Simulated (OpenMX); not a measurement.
The system is TaRu.

```
CELL_PARAMETERS angstrom
3.18700 0.00000 0.00000
0.00000 3.18700 0.00000
0.00000 0.00000 3.18700
ATOMIC_POSITIONS crystal
Ta 0.50000 0.50000 0.50000
Ru 0.00000 0.00000 0.00000
```

| Item | Value |
| --- | --- |
| Program | OpenMX 3.8.5 |
| Task | single point |
| Functional | PBE |
| Potentials or basis | OpenMX 2013 PBE set, Ta7.0-s3p2d2f1, Ru7.0-s3p2d2, grid cutoff 400 Ry |
| k mesh | 9 × 9 × 9 |
| Occupations | fermi-dirac, width 0.05 eV |
| Spin | no spin polarisation |

On this cell: pressure -3.0 GPa; largest force zero by symmetry; band gap on the k mesh none (metal or under the smearing width).

The same run follows on a disturbed copy (atoms moved at random, drawn with an rms of 0.05 Å):

```
Ta Ru
1.0
     3.18700    0.00000    0.00000
     0.00000    3.18700    0.00000
     0.00000    0.00000    3.18700
Ta Ru
1 1
Direct
  0.48425 0.49952 0.50697
  0.99765 0.98340 0.00617
```

Question: What does the disturbed cell give?

Answer: The energy (extrapolated to zero smearing) moves by +6.5 meV/atom; pressure -2.5 GPa; largest force 0.380 eV/Å; band gap on the k mesh none (metal or under the smearing width).

Forces on the atoms (eV/Å):
```
Ta   0.242 -0.292 -0.017
Ru  -0.244  0.291  0.019
```

Caveats: the basis of atomic orbitals isn't converged, which shifts pressures, moduli and gaps.

Timing: of two timed runs behind this (PBE single point; inputs of 2 atoms), the shorter took 3 min of wall time and the longer 3.1 min, on one thread of Arm Neoverse V1. Launch command: `openmx TaRu.dat -nt 1 > TaRu.std`. The hosts were shared, so the times are rough.
